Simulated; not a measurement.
**Zone-centre phonons of GaP at 18 GPa: input and output**

The calculation used an electronic-structure code, DFT LDA, scalar-relativistic, plane waves, PAW.

Launched with:
```bash
dft run input.yaml --threads 1 --pin off --max-ram 3072MiB --backend cpu --events-out ev --progress --plain --runs-dir out
```

Input (bare energies are in eV):
```yaml
crystal:
  lattice:
    - [3.6123226909, 0.0, 0.0]
    - [-1.8061613454, 3.128363217, 0.0]
    - [0.0, 0.0, 5.9891524792]
  atoms:
    - { symbol: Ga, position: [0.6666666667, 0.3333333333, 0.5010085829] }
    - { symbol: Ga, position: [0.3333333333, 0.6666666667, 0.0010085829] }
    - { symbol: P, position: [0.6666666667, 0.3333333333, 0.8729914171] }
    - { symbol: P, position: [0.3333333333, 0.6666666667, 0.3729914171] }
basis:
  ecutwfc: 420
kpoints:
  mp_grid: { grid: [12, 12, 6] }
hamiltonian:
  xc: lda
scf:
  occupations: { method: fixed }
output:
  eigenvalues: true
phonons:
  method: dfpt
  dielectric: true
  rigid_motions: translations
  eigenvectors: true
```

Results section of the output:
```
--- Phonons (Γ-DFPT): 4 representative perturbations + reference, on 242 of 864 k-points (Σ response iterations 14) ---
  k mesh reduced under 2 symmetry operations, with k and −k counted as one. Each operation leaves every solved perturbation unchanged. A smaller set is not considered because the run solves the response ...
  ASR residual: 6.789e-5 → 0.000e0 eV/Å²; symmetrization residual: 1.709e-5 eV/Å²
  ASR residual per site (eV/Å²): 1.61e-5 1.61e-5 6.79e-5 6.79e-5
  Γ frequencies (cm⁻¹): 0.00 0.00 0.00 46.44 46.44 261.19 432.97 432.97 433.58 433.58 436.20 452.73
  ε∞ (high-frequency dielectric tensor):
        9.820974     0.000000     0.000000
        0.000000     9.820974     0.000000
        0.000000     0.000000    10.343518
  ε⁰ (static dielectric tensor: ions relaxed, cell fixed):
       10.845234     0.000000     0.000000
       -0.000000    10.845234    -0.000000
        0.000000    -0.000000    11.552688
  ε⁰ − ε∞ (ionic part):
        1.024261    -0.000000    -0.000000
       -0.000000     1.024261    -0.000000
       -0.000000    -0.000000     1.209170
  softest optical mode at Γ: 46.44 cm⁻¹; the repairs (sum rule, projections) moved no ω² at Γ by more than (1.55 cm⁻¹)²
  Born effective charges Z* (e; rows j = field, columns β = displacement):
    site 0:
         1.68522    0.00000   -0.00000
        -0.00000    1.68522    0.00000
        -0.00000    0.00000    1.84211
    site 1:
         1.68522   -0.00000    0.00000
        -0.00000    1.68522    0.00000
         0.00000    0.00000    1.84211
    site 2:
        -1.68522    0.00000    0.00000
        -0.00000   -1.68522   -0.00000
        -0.00000   -0.00000   -1.84211
    site 3:
        -1.68522   -0.00000   -0.00000
         0.00000   -1.68522   -0.00000
        -0.00000   -0.00000   -1.84211
  Z* charge neutrality: 4.723e-3 e pre-enforcement
  solved inside a basis spanned on kpoints, on 12×12×6 k-points, its susceptibility summed on 18×18×10: ε∞ is read to err by 3.4e-2, Z* by 1.6e-2 e (field_mesh: kpoints solves on kpoints); Z* is corrected for ...
  optical modes at Γ without the LO–TO term, one row a degenerate level:
      ω (cm⁻¹) modes IR ((D/Å)²/amu)
         46.44      2             0.0000
        261.19      1             0.0000
        432.97      2             0.0000
        433.58      2            12.2202
        436.20      1             7.3008
        452.73      1             0.0000
  optical modes at Γ + LO–TO along q̂ = [1.0000, 0.0000, 0.0000]:
      ω (cm⁻¹) modes IR ((D/Å)²/amu)
         46.44      2             0.0000
        261.19      1             0.0000
        432.97      2             0.0000
        433.58      1             6.1101
        436.20      1             7.3008
        452.73      1             0.0000
        455.62      1             6.1101
  optical modes at Γ + LO–TO along q̂ = [0.0000, 1.0000, 0.0000]:
      ω (cm⁻¹) modes IR ((D/Å)²/amu)
         46.44      2             0.0000
        261.19      1             0.0000
        432.97      2             0.0000
        433.58      1             6.1101
        436.20      1             7.3008
        452.73      1             0.0000
        455.62      1             6.1101
  optical modes at Γ + LO–TO along q̂ = [0.0000, 0.0000, 1.0000]:
      ω (cm⁻¹) modes IR ((D/Å)²/amu)
         46.44      2             0.0000
        261.19      1             0.0000
        432.97      2             0.0000
        433.58      2            12.2202
        452.73      1             0.0000
        460.99      1             7.3008
```

The run took 5.9 min on 1 thread of Intel(R) Xeon(R) Platinum 8488C (Sapphire Rapids), with other jobs on the host, peak memory 1.7 GiB.

Other phases may be more stable at this pressure. The run warned that the force constants aren't converged on this k mesh, so the frequencies and all that is formed from them are rough.

This wurtzite form isn't the usual stable structure of the compound at low pressure.